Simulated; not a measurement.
**Zr: the effect of target pressure**

Zr:

```xyz
2
Lattice="3.2320 0.0000 0.0000 -1.6160 2.7990 0.0000 0.0000 0.0000 5.1470" Properties=species:S:1:pos:R:3 pbc="T T T"
Zr    1.6160    0.9330    3.8603
Zr    0.0000    1.8660    1.2868
```

Alike in all runs:

* Program: an electronic-structure code
* Task: relaxation of cell and atoms
* Functional: PBEsol
* Potentials or basis: all-electron LAPW, scalar-relativistic
* Basis error allowed: 0.001 eV/atom
* k mesh: 9 × 9 × 5
* Occupations: fermi-dirac, width 0.05 eV
* Spin: no spin polarisation

Each run relaxes the cell or the atoms first.

| target pressure | relaxed volume (Å³/atom) |
| --- | --- |
| 0 GPa | 22.47 |
| 5 GPa | 21.44 |
| 10 GPa | 20.55 |
| 20 GPa | 19.16 |
| 30 GPa | ? |

Q: What does the run with target pressure 30 GPa give?

A: Relaxed volume 18.10 Å³/atom.

Worked out: In Murnaghan's law V^(-B') rises as a straight line in P. The other rows fit best with B' = 2.9, V0 = 22.47 Å³/atom and B0 = 99 GPa, which gives 18.07 Å³/atom at 30 GPa, against the run's 18.10.

Caveats: the volume moved by over 15 % (some runs).

Runs at the PBE level aren't shown here.

Timing: 5 timed runs behind this (PBEsol cell relaxation; inputs of 2 atoms) took 29 to 36 s of wall time each (median 34 s), on one thread of Arm Neoverse V2. Launch command: `dft run input.yaml --threads 1 --pin off --max-ram 3072MiB --backend cpu --events-out ev --progress --plain --runs-dir out`. The hosts were shared with other jobs. The program was a development build.
